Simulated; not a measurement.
BaTiO3 (started from an entry of an open crystallographic database), relaxed with r2SCAN, was run under altered settings. All numbers are computed, without spin polarisation but where a row says otherwise.

```yaml
crystal:
  lattice:
    - [3.96341, 0.00000, 0.00000]
    - [0.00000, 2.85775, 2.87421]
    - [0.00000, -2.85775, 2.87421]
  atoms:
    - { symbol: Ba, position: [0.00000, 0.00841, 0.00841] }
    - { symbol: Ti, position: [0.50000, 0.52396, 0.52396] }
    - { symbol: O, position: [0.00000, 0.49039, 0.49039] }
    - { symbol: O, position: [0.50000, 0.49397, 0.98015] }
    - { symbol: O, position: [0.50000, 0.98015, 0.49397] }
```

The base run's other keys:
```yaml
kpoints:
  mp_grid: { grid: [4, 4, 4] }
hamiltonian:
  xc: r2scan
scf:
  occupations: { method: fixed }
  n_extra_bands: 5
```

It takes 9 iterations with 1679 plane waves at 500 eV and 21 k points, and leaves a mean stress of +0.01 GPa. The gap over this mesh is 2.658 eV.

Outcomes, with energy and stress as changes against the base:
```tsv
setting	outcome	ΔF (meV/atom)	Δ mean stress (GPa)	gap on the mesh (eV)	iterations
scf.occupations: fermi_dirac 0.05	converged	0.0	0.00	2.658	9
hamiltonian.dispersion: d4	converged	-79	-1.04	2.658	9
scf.mixing.ndim: 2	converged	0.0	0.00	2.658	11
scf.mixing.beta: 0.05	converged	0.0	0.00	2.658	9
scf.mixing.ndim: 30	converged	0.0	0.00	2.658	9
basis.ecutwfc: 300	converged, warned	+281	-0.71	2.607	8
scf.convergence.dr2_threshold: 0.01	converged, warned	0.0	0.0	2.660	6
magnetization.initial_magnetization: 0.5	refused	–	–	–	–
kpoints.mp_grid.grid: [1, 1, 8]	converged, warned	+1376	+19.21	2.177	10
hamiltonian.xc: scan	refused	–	–	–	–
hamiltonian.xc: b3pw	refused	–	–	–	–
```
A dash marks a value that wasn't obtained or can't be compared. Stress is positive in compression. Its mean hides that meshes of lower symmetry stress the axes unequally.

- hamiltonian.dispersion: d4. The free energy moves by -79 meV an atom, the mean stress by -1.04 GPa and the gap on the mesh by 0.000 eV (to 2.658). A pairwise correction adds to energy, forces and stress and leaves the bands alone.
- basis.ecutwfc: 300. 751 plane waves in place of 1679. The free energy moves by +281 meV an atom, the mean stress by -0.71 GPa and the gap on the mesh by -0.051 eV (to 2.607). The basis is too small: these are errors of the cutoff. Warned: cutoff below recommended.
- scf.convergence.dr2_threshold: 0.01. It converges in 6 iterations against the base's 9. Even so loose a threshold leaves the results unchanged here, which can't be counted on. Warned: force scf threshold loose, published levels not confirmed, stress scf threshold loose.
- magnetization.initial_magnetization: 0.5. The program doesn't start. Error: inconsistent input (scf.occupations.method, magnetization): a σ = 0 step fill (method: fixed, or a smearing width below the step floor) with no hard lock on the total moment puts the same N_el/2 bands in each spin channel, which gives a total moment of zero, but the starting moments sum to +0.5000 μB […]
- kpoints.mp_grid.grid: [1, 1, 8]. The free energy moves by +1376 meV an atom, the mean stress by +19.21 GPa (single components by up to 43.9) and the gap on the mesh by -0.482 eV (to 2.177). The mesh breaks the crystal's symmetry, so the stress, and any force that symmetry no longer fixes, lose it too. The mesh is too coarse. Warned: symmetry narrowed by mesh.
- hamiltonian.xc: scan. The program doesn't start. Error: YAML parse error: line 15 column 7: hamiltonian.xc: unknown variant `scan`, expected one of […]
- hamiltonian.xc: b3pw. The input is refused before any iteration. Error: YAML parse error: line 15 column 7: hamiltonian.xc: unknown variant `b3pw`, expected one of […]

Within 1 meV an atom, 0.1 GPa and 0.005 eV of the base stay: scf.occupations: fermi_dirac 0.05; scf.mixing.ndim: 2; scf.mixing.beta: 0.05; scf.mixing.ndim: 30; scf.convergence.dr2_threshold: 0.01.

The runs are scalar-relativistic, without spin-orbit coupling.
